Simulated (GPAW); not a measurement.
Crystal: CoO.

```
Co O
1.0
     1.60222    0.92504    2.56647
    -1.60222    0.92504    2.56647
     0.00000   -1.85008    2.56647
Co O
1 1
Cartesian
  0.0000 0.0000 7.6915
  0.0000 0.0000 5.7824
```

Measurements of this composition are mostly on another form, of space group No. 225.

| Quantity | Value |
| --- | --- |
| Program | GPAW 26.7.0 |
| Task | relaxation of cell and atoms |
| Functional | BP86 |
| Dispersion | D3(BJ) |
| Potentials or basis | PAW data sets generated in the run's folder for this functional |
| Cutoff | 800 eV |
| Basis | pw |
| k mesh | 6 × 6 × 6 |
| Occupations | fermi-dirac, width 0.05 eV |
| Spin | collinear spin, ferromagnetic start |
| Starting moments | [2.0, 0.0] μB |

At the start: pressure -6.3 GPa; volume 11.41 Å³/atom.

Question: Where does the relaxation end?

Answer: Over 27 steps the energy falls by 16.0 meV/atom and the volume is 10.34 Å³/atom (-9.4 %); space group F-43m (No. 216, to 0.05 Å); moment 1.65 μB per cell.

The path:
```
step  energy change (eV)  largest force (eV/Å)  pressure (GPa)  volume (Å³)
   1              0.0000                0.2946           -6.27        22.82
   2             -0.0078                0.2340           -5.45        22.67
   3             -0.0182                0.1248           -3.86        22.39
   4             -0.0242                0.0022           -1.74        22.02
   5             -0.0219                0.0927           -0.40        21.61
   6             -0.0220                0.0893           -0.39        21.61
   7             -0.0220                0.0818           -0.39        21.61
   8             -0.0221                0.0714           -0.40        21.60
   9             -0.0222                0.0580           -0.41        21.59
  10             -0.0222                0.0427           -0.46        21.58
  11             -0.0222                0.0264           -0.57        21.56
  12             -0.0221                0.0113           -0.84        21.54
  13             -0.0224                0.0010           -1.43        21.52
  14             -0.0232                0.0111           -1.95        21.47
  15             -0.0245                0.0246           -2.12        21.40
  16             -0.0260                0.0383           -2.00        21.30
  17             -0.0274                0.0454           -1.64        21.17
  18             -0.0286                0.0364           -1.51        20.99
  19             -0.0314                0.0052           -0.79        20.77
  20             -0.0317                0.0342            1.29        20.52
  21             -0.0318                0.0318            1.22        20.53
  22             -0.0319                0.0272            1.09        20.54
  23             -0.0320                0.0211            0.90        20.56
  24             -0.0320                0.0137            0.68        20.59
  25             -0.0321                0.0058            0.42        20.62
  26             -0.0321                0.0012            0.16        20.65
  27             -0.0320                0.0058           -0.10        20.68
```

Final structure:
```cif
data_structure
_symmetry_space_group_name_H-M 'P 1'
_symmetry_Int_Tables_number 1
_cell_length_a 3.0770
_cell_length_b 3.0770
_cell_length_c 3.0770
_cell_angle_alpha 60.170
_cell_angle_beta 60.170
_cell_angle_gamma 60.170
_cell_volume 20.68
loop_
_atom_site_label
_atom_site_type_symbol
_atom_site_fract_x
_atom_site_fract_y
_atom_site_fract_z
_atom_site_occupancy
Co1 Co 0.00023 0.00023 0.00023 1
O1 O 0.74978 0.74978 0.74978 1
```

Caveat: the k mesh is coarse (spacing up to 0.40 Å⁻¹), so the values aren't converged; each step starts from the last one's moments, so a moment once lost doesn't come back; the real-space grid changes only in steps as the cell moves; a cell with one magnetic atom can't hold antiferromagnetic order, which such compounds often take; pairwise dispersion overbinds metals, which lowers pressure and volume.

The BP86+D3(BJ) cell relaxation behind this (2 atoms in its input) took 12 min of wall time on one thread of Arm Neoverse V2. The host was shared with other jobs.
